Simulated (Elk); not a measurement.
Files that Elk wrote for CdI₂, in atomic units. Computed with DFT, PBE, all-electron APW+lo, Dirac cores, scalar-relativistic bands in Elk 11.2.3 with local patches.

```xyz
3
Lattice="4.2910 0.0000 0.0000 -2.1455 3.7161 0.0000 0.0000 0.0000 7.3036" Properties=species:S:1:pos:R:3 pbc="T T T"
Cd    0.0000    0.0000    0.0000
I     0.0000    2.4774    1.7221
I     2.1455    1.2387    5.5815
```

Structure from Materials Project entry mp-567259 (possibly hypothetical), not relaxed further.

The runs use a Γ-centred 8×8×4 k mesh, Fermi–Dirac smearing of 0.0272 eV, R·Kmax = 8 on the mean sphere radius, lmax = 10, no spin polarisation; no run of a second program bears this one out, and levels, gaps and moments can depend on Elk's basis and start.

LINENGY.OUT

```
Species : 1 (Cd), atom : 1
 APW functions :
  l = 0, energy derivative = 0 :   0.1500000000    
  l = 1, energy derivative = 0 :   0.1500000000    
  l = 2, energy derivative = 0 :   0.1500000000    
  l = 3, energy derivative = 0 :   0.1500000000    
  l = 4, energy derivative = 0 :   0.1500000000    
  l = 5, energy derivative = 0 :   0.1500000000    
  l = 6, energy derivative = 0 :   0.1500000000    
  l = 7, energy derivative = 0 :   0.1500000000    
  l = 8, energy derivative = 0 :   0.1500000000    
  l = 9, energy derivative = 0 :   0.1500000000    
  l = 10, energy derivative = 0 :   0.1500000000    
 local-orbital functions :
  l.o. = 1, l = 0, energy derivative = 0 :   0.1500000000    
  l.o. = 1, l = 0, energy derivative = 1 :   0.1500000000    
  l.o. = 2, l = 1, energy derivative = 0 :   0.1500000000    
  l.o. = 2, l = 1, energy derivative = 1 :   0.1500000000    
  l.o. = 3, l = 2, energy derivative = 0 :   0.1500000000    
  l.o. = 3, l = 2, energy derivative = 1 :   0.1500000000    
  l.o. = 4, l = 1, energy derivative = 0 :   0.1500000000    
  l.o. = 4, l = 1, energy derivative = 0 :   -2.233217925    
  l.o. = 5, l = 2, energy derivative = 0 :   0.1500000000    
  l.o. = 5, l = 2, energy derivative = 0 :  -0.1934797667    
Species : 2 (I), atom : 1
 APW functions :
  l = 0, energy derivative = 0 :   0.1500000000    
  l = 1, energy derivative = 0 :   0.1500000000    
  l = 2, energy derivative = 0 :   0.1500000000    
  l = 3, energy derivative = 0 :   0.1500000000    
  l = 4, energy derivative = 0 :   0.1500000000    
  l = 5, energy derivative = 0 :   0.1500000000    
  l = 6, energy derivative = 0 :   0.1500000000    
  l = 7, energy derivative = 0 :   0.1500000000    
  l = 8, energy derivative = 0 :   0.1500000000    
  l = 9, energy derivative = 0 :   0.1500000000    
  l = 10, energy derivative = 0 :   0.1500000000    
 local-orbital functions :
  l.o. = 1, l = 0, energy derivative = 0 :   0.1500000000    
  l.o. = 1, l = 0, energy derivative = 1 :   0.1500000000    
  l.o. = 2, l = 1, energy derivative = 0 :   0.1500000000    
  l.o. = 2, l = 1, energy derivative = 1 :   0.1500000000    
  l.o. = 3, l = 2, energy derivative = 0 :   0.1500000000    
  l.o. = 3, l = 2, energy derivative = 1 :   0.1500000000    
  l.o. = 4, l = 2, energy derivative = 0 :   0.1500000000    
  l.o. = 4, l = 2, energy derivative = 0 :   -1.543048012    
  l.o. = 5, l = 0, energy derivative = 0 :   0.1500000000    
  l.o. = 5, l = 0, energy derivative = 0 :  -0.2266439041    
Species : 2 (I), atom : 2
 APW functions :
  l = 0, energy derivative = 0 :   0.1500000000    
  l = 1, energy derivative = 0 :   0.1500000000    
  l = 2, energy derivative = 0 :   0.1500000000    
  l = 3, energy derivative = 0 :   0.1500000000    
  l = 4, energy derivative = 0 :   0.1500000000    
  l = 5, energy derivative = 0 :   0.1500000000    
  l = 6, energy derivative = 0 :   0.1500000000    
  l = 7, energy derivative = 0 :   0.1500000000    
  l = 8, energy derivative = 0 :   0.1500000000    
  l = 9, energy derivative = 0 :   0.1500000000    
  l = 10, energy derivative = 0 :   0.1500000000    
 local-orbital functions :
  l.o. = 1, l = 0, energy derivative = 0 :   0.1500000000    
  l.o. = 1, l = 0, energy derivative = 1 :   0.1500000000    
  l.o. = 2, l = 1, energy derivative = 0 :   0.1500000000    
  l.o. = 2, l = 1, energy derivative = 1 :   0.1500000000    
  l.o. = 3, l = 2, energy derivative = 0 :   0.1500000000    
  l.o. = 3, l = 2, energy derivative = 1 :   0.1500000000    
  l.o. = 4, l = 2, energy derivative = 0 :   0.1500000000    
  l.o. = 4, l = 2, energy derivative = 0 :   -1.543048012    
  l.o. = 5, l = 0, energy derivative = 0 :   0.1500000000    
  l.o. = 5, l = 0, energy derivative = 0 :  -0.2266439041
```

EVALCORE.OUT

```
Species :    1 (Cd), atom :    1
 n =  1, l =  0, k =  1 :   -974.0021831    
 n =  2, l =  0, k =  1 :   -144.3735690    
 n =  2, l =  1, k =  1 :   -134.3858201    
 n =  2, l =  1, k =  2 :   -127.3124970    
 n =  3, l =  0, k =  1 :   -26.72628462    
 n =  3, l =  1, k =  1 :   -22.72431718    
 n =  3, l =  1, k =  2 :   -21.46102913    
 n =  3, l =  2, k =  2 :   -14.38125834    
 n =  3, l =  2, k =  3 :   -14.12454605    
 n =  4, l =  0, k =  1 :   -3.664176251    
Species :    2 (I), atom :    1
 n =  1, l =  0, k =  1 :   -1210.997760    
 n =  2, l =  0, k =  1 :   -186.7876453    
 n =  2, l =  1, k =  1 :   -175.2279386    
 n =  2, l =  1, k =  2 :   -164.2493149    
 n =  3, l =  0, k =  1 :   -37.46064801    
 n =  3, l =  1, k =  1 :   -32.68286063    
 n =  3, l =  1, k =  2 :   -30.61672247    
 n =  3, l =  2, k =  2 :   -22.20270140    
 n =  3, l =  2, k =  3 :   -21.76824276    
 n =  4, l =  0, k =  1 :   -6.328088734    
 n =  4, l =  1, k =  1 :   -4.661149724    
 n =  4, l =  1, k =  2 :   -4.258954084    
Species :    2 (I), atom :    2
 n =  1, l =  0, k =  1 :   -1210.997760    
 n =  2, l =  0, k =  1 :   -186.7876453    
 n =  2, l =  1, k =  1 :   -175.2279386    
 n =  2, l =  1, k =  2 :   -164.2493149    
 n =  3, l =  0, k =  1 :   -37.46064801    
 n =  3, l =  1, k =  1 :   -32.68286063    
 n =  3, l =  1, k =  2 :   -30.61672247    
 n =  3, l =  2, k =  2 :   -22.20270140    
 n =  3, l =  2, k =  3 :   -21.76824276    
 n =  4, l =  0, k =  1 :   -6.328088734    
 n =  4, l =  1, k =  1 :   -4.661149724    
 n =  4, l =  1, k =  2 :   -4.258954084
```

Question: The reference level, the valence-band top, lies at 0.06286 Ha. How far below it, in eV, is the 3s level of the first atom?

Answer: 728.97 eV.

The Elk run behind this (3 atoms in its input) needed 2.6 min of wall time on one thread (processor not recorded).
